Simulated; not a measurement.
## Ga2AsP: the effect of functional

Crystal: Ga2AsP.

```
CELL_PARAMETERS angstrom
1.99097 1.14949 6.50171
-1.99097 1.14949 6.50171
0.00000 -2.29897 6.50171
ATOMIC_POSITIONS crystal
As 0.87507 0.87507 0.87507
Ga 0.49751 0.49751 0.49751
Ga 0.00244 0.00244 0.00244
P 0.37498 0.37498 0.37498
```

The cell comes from a database or a generator and needn't be the stable form of this composition.

The cell isn't the ideal one: volume scaled by 1.04.

Alike in all runs:

```yaml
Program: an electronic-structure code
Task: single point
Potentials_or_basis: built-in PAW
k_mesh: 8 × 8 × 8
Occupations: fermi-dirac, width 0.05 eV
Spin: no spin polarisation
```

Question: One run gave: gap on the mesh 1.19 eV; pressure -2.8 GPa; largest force 0.02 eV/Å. Which functional did it use?
A. r2SCAN
B. PBEsol
C. LDA

Answer: A.

```csv
functional,cutoff,gap on the mesh (eV),pressure (GPa),largest force (eV/Å)
LDA,420 eV (not typed: the program's choice for these potentials),0.51,-5.0,0.02
PBEsol,420 eV (not typed: the program's choice for these potentials),0.65,-3.1,0.01
r2SCAN,500 eV (not typed: the program's choice for these potentials),1.19,-2.8,0.02
```

Caveats: the PAW data sets come from PBE, with cores solved anew for the run's functional, which leaves a small shift of forces and pressure.

A k mesh can miss the band edges.

Runs at the PBE level aren't shown here.

Wall time of the runs with 4 atoms in the input: LDA single point, 7.8 s; PBEsol single point, 9.4 s; r2SCAN single point, 27 s. They ran on one thread of Intel Xeon at 2.3 GHz. The times give a sense of scale, and aren't a controlled comparison. The hosts were shared with other jobs. The program was a development build.
